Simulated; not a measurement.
A plane-wave DFT run (scalar-relativistic PAW potentials unless the input names others): input and command.

```yaml
crystal:
  lattice:
    - [3.8087369181, 0.0, 0.0]
    - [-1.904368459, 3.2984629274, 0.0]
    - [0.0, 0.0, 12.4664652175]
  atoms:
    - { symbol: Zn, position: [0.0, 0.0, 0.000114396] }
    - { symbol: Zn, position: [0.0, 0.0, 0.500114396] }
    - { symbol: Zn, position: [0.3333333333, 0.6666666667, 0.2500706167] }
    - { symbol: Zn, position: [0.6666666667, 0.3333333333, 0.7500706167] }
    - { symbol: S, position: [0.0, 0.0, 0.1872361429] }
    - { symbol: S, position: [0.0, 0.0, 0.6872361429] }
    - { symbol: S, position: [0.3333333333, 0.6666666667, 0.4375788445] }
    - { symbol: S, position: [0.6666666667, 0.3333333333, 0.9375788445] }
basis:
  ecutwfc: "50 eV"
kpoints:
  mp_grid: { grid: [6, 6, 2] }
hamiltonian:
  xc: r2scan
scf:
  occupations: { method: gaussian, width: 0.02 }
  max_iter: 75
output:
  forces: true
  eigenvalues: true
  stress: true
```

```bash
dft run input.yaml --threads 4 --pin off --max-ram 10240MiB --backend cpu --events-out ev --progress --plain --runs-dir out
```

Abridged log:
```
Basis set: ecut = 50 eV, 123 PW (Γ), exchange–correlation on 36×36×120 points (64 copies of the dense FFT grid, shifted against one another)
Bands: 44, of which v1, the nominal top of the filled ones, is band 36 counted from 1 (35 counted from 0)
Symmetry: 12 space group operations
k-points: 14 of 72
SCF iter   1: F=—  HF=-16200.591356 eV  |F-HF|=—  |Δ(HF+E_count)|=         —  Δρ=1.60e0  dr2=3.04e3  dr2_τ=7.61e0  ethr=1.77e-3  ⟨swp⟩=1.0  Hψ=1761  notcnv=0
SCF iter   2: F=—  HF=-14624.990681 eV  |F-HF|=—  |Δ(HF+E_count)|=    1.58e3  Δρ=2.24e-1  dr2=1.43e2  dr2_τ=2.36e1  ethr=1.77e-3  ⟨swp⟩=10.7  Hψ=5058  notcnv=0  defer=25
SCF iter   3: F=—  HF=-14557.023868 eV  |F-HF|=—  |Δ(HF+E_count)|=    6.80e1  Δρ=8.22e-2  dr2=1.96e1  dr2_τ=6.59e-1  ethr=1.77e-3  ⟨swp⟩=7.1  Hψ=2040  notcnv=0  defer=27
SCF iter   4: F=—  HF=-14552.684403 eV  |F-HF|=—  |Δ(HF+E_count)|=    4.34e0  Δρ=3.75e-2  dr2=4.99e0  dr2_τ=2.16e-1  ethr=1.77e-3  ⟨swp⟩=4.9  Hψ=1630  notcnv=0  defer=24
SCF iter   5: F=—  HF=-14551.774938 eV  |F-HF|=—  |Δ(HF+E_count)|=   9.09e-1  Δρ=1.09e-2  dr2=3.47e-1  dr2_τ=2.71e-3  ethr=1.77e-3  ⟨swp⟩=4.0  Hψ=1324  notcnv=0  defer=20
SCF iter   6: F=—  HF=-14551.670674 eV  |F-HF|=—  |Δ(HF+E_count)|=   1.04e-1  Δρ=2.19e-3  dr2=1.85e-2  dr2_τ=3.05e-4  ethr=4.82e-4  ⟨swp⟩=3.0  Hψ=1253  notcnv=0  defer=21
SCF iter   7: F=—  HF=-14551.665623 eV  |F-HF|=—  |Δ(HF+E_count)|=   5.05e-3  Δρ=6.35e-4  dr2=2.93e-3  dr2_τ=6.70e-5  ethr=2.58e-5  ⟨swp⟩=3.3  Hψ=1158  notcnv=0  defer=22
SCF iter   8: F=—  HF=-14551.665288 eV  |F-HF|=—  |Δ(HF+E_count)|=   3.35e-4  Δρ=8.18e-5  dr2=3.10e-5  dr2_τ=1.29e-6  ethr=4.06e-6  ⟨swp⟩=2.4  Hψ=712  notcnv=0  defer=21
SCF iter   9: F=—  HF=-14551.665268 eV  |F-HF|=—  |Δ(HF+E_count)|=   2.03e-5  Δρ=1.21e-5  dr2=3.58e-7  dr2_τ=1.61e-8  ethr=4.30e-8  ⟨swp⟩=2.4  Hψ=861  notcnv=0  defer=20
SCF iter  10: F=-14551.665268 eV  HF=-14551.665268 eV  |F-HF|=4.65e-9  |Δ(HF+E_count)|=   3.58e-8  Δρ=1.55e-6  dr2=1.04e-8  dr2_τ=4.94e-10  ethr=1.39e-10  ⟨swp⟩=13.0  Hψ=2966  notcnv=0
the search or the solves at the SCF's close seem to have found levels that the self-consistency loop had missed (the run counts 2). By its estimate they hold under 1e-12 electrons; where the run keeps them, the occupations were computed again with them
Error: refused after 10 iterations: one_centre_occupation = 3.89e0 (threshold 2.00e0); read on the Zn atom at site 3 (counted from 0), in its partial waves of l = 0. The loop had accepted its state. The figure is how many electrons the atom's PAW partial-wave expansion lays in one spin orbital inside its sphere. Of a state that the partial waves describe, at an atom whose sphere does not reach far into another's, it is at most what a level can hold: about one, and more with the corrected tetrahedra; the threshold leaves room over one. Most likely the run has filled a ghost state, a level that  ...
```

Find the fault.

The fault is a cutoff far too low (basis.ecutwfc: 500 → "50 eV", the first being the value of the sound run). Setting it back cures it. The log, from which this was withheld above, says: «Warning: basis.ecutwfc = 50 eV is below the records' recommended 500 eV, and the density's cutoff is lower with it unless basis.ecutrho_ratio is high enough to keep the records' density cutoff: compare with a run at a higher cutoff» The SCF loop closed, but the program refused the state that it reached. A reference run from the same start on usual settings converged with pressure 0.00 GPa, largest force 0.000 eV/Å, gap on the mesh 2.74 eV.

Time: 0.8 s on 4 threads of Arm Neoverse V2 (shared host), peak memory 0.27 GiB.